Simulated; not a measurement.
## AlN with Co replacing Al: field gradients at two levels of theory

Cell: a supercell of AlN (wurtzite type, P6_3mc) built from a structure deposited in the COD, with the ions relaxed around the defect (PBE).

Space group P3m1 (No. 156); a = 6.2260, c = 9.9620 Å, γ = 120.00°.

```
site  Wyckoff  site symmetry       x       y       z
  Co       1a            3m.  0.0000  0.0000  0.0040
 Al2       1a            3m.  0.9999  0.9999  0.4968
 Al3       3d            .m.  0.0023  0.5011  0.9985
 Al4       3d            .m.  0.9999  0.4999  0.4998
 Al9       3d            .m.  0.1663  0.8335  0.2492
Al10       3d            .m.  0.1663  0.8335  0.7511
Al15       1c            3m.  0.6665  0.3332  0.2481
Al16       1c            3m.  0.6666  0.3332  0.7507
 N17       1a            3m.  0.9999  0.9999  0.2061
 N18       1a            3m.  0.9999  0.9999  0.6879
 N19       3d            .m.  0.0001  0.5000  0.1910
 N20       3d            .m.  0.9984  0.4991  0.6891
 N25       3d            .m.  0.1679  0.8319  0.4414
 N26       3d            .m.  0.1729  0.8270  0.9376
 N31       1c            3m.  0.6665  0.3332  0.4394
 N32       1c            3m.  0.6666  0.3333  0.9410
```

One atom of each set is listed.

First run. Computed with an electronic-structure code: DFT, PBE, plane waves and PAW, scalar-relativistic, collinear spin, 420 eV cutoff, Γ-centred 4×4×2 k-points, Fermi–Dirac smearing 0.01 eV, cell charge -1. Start moments as typed (μB): 3 on each Co, none on the rest.

```csv
site,V_zz (10²¹ V/m²),η,m (μB)
Co,-0.54,0.02,2.12
Al3,1.32,0.05,0.00
Al4,0.26,0.37,0.00
Al9,-1.32,0.94,0.00
Al10,-0.86,0.01,0.00
Al15,0.79,0.00,0.00
Al16,0.15,0.00,0.00
N17,0.63,0.00,0.06
N18,-0.20,0.00,0.01
N19,0.12,0.54,0.00
N20,-0.28,0.00,0.00
N25,-0.43,0.18,0.00
N26,0.53,0.20,0.08
N32,0.24,0.00,0.00
```

Second run. The same atoms and settings, except that a Hubbard term is added (U = 3.4 eV on Co d).

Task: What does the second run give?

Result: 

```tsv
site	V_zz	η	change of V_zz	m (μB)
Co	-0.24	0.04	+0.30	2.30
Al3	1.38	0.02	+0.06	0.00
Al4	0.25	0.37	-0.01	0.00
Al9	-1.33	0.91	-0.01	0.00
Al10	-0.88	0.02	-0.02	0.00
Al15	0.77	0.00	-0.02	0.00
Al16	0.16	0.00	+0.01	0.00
N17	0.18	0.01	-0.45	0.03
N18	-0.19	0.00	+0.01	0.01
N19	0.12	0.87	0.00	0.00
N20	-0.30	0.03	-0.02	0.00
N25	-0.45	0.18	-0.02	0.00
N26	0.42	0.55	-0.11	0.05
N32	0.26	0.00	+0.02	0.00
```

The largest change of V_zz is on N17, from 0.63 to 0.18. In per cent, |V_zz| changes by -56 on Co, -2 to +4 on Al, -72 to -20 on N (all sites that start above 0.5). Where |V_zz| stays above 0.1 and the axes keep their order, η moves most on N19, from 0.54 to 0.87. On N26 V_xx and V_yy change places (or their axes turn by over 50°), so the two values of η hide a larger change. The table leaves out 2 of the 16 sites, with |V_zz| up to 0.56; their tensors move by 0.01 at most along any direction. The statements above cover all sites.

The defect repeats with the cell of 32 atoms, so it feels its images: sites between two images don't show the values beside a lone defect, and zeros or small values of η there can come from the images' arrangement. Al and N carry a gradient in the pure host already, so the values there aren't the defect's effect alone. A uniform background compensates the cell's charge. With these PAW files V_zz is typically within 2 to 3 % of all-electron values, but misses above 10 % occur on Co.
For the first run: The centre was started off its lattice site, so that it could distort.

Of two timed runs behind this (inputs of 32 atoms), the shorter needed 54 s of wall time and the longer 2 min, on 4 threads of Intel Xeon 6975P-C (Granite Rapids). Launch command: `dft run input.yaml --threads 4 --pin off --max-ram 8192MiB --backend cpu --events-out ev --progress --plain --runs-dir out`. The machines were shared, so the times are rough. The program was a development build.
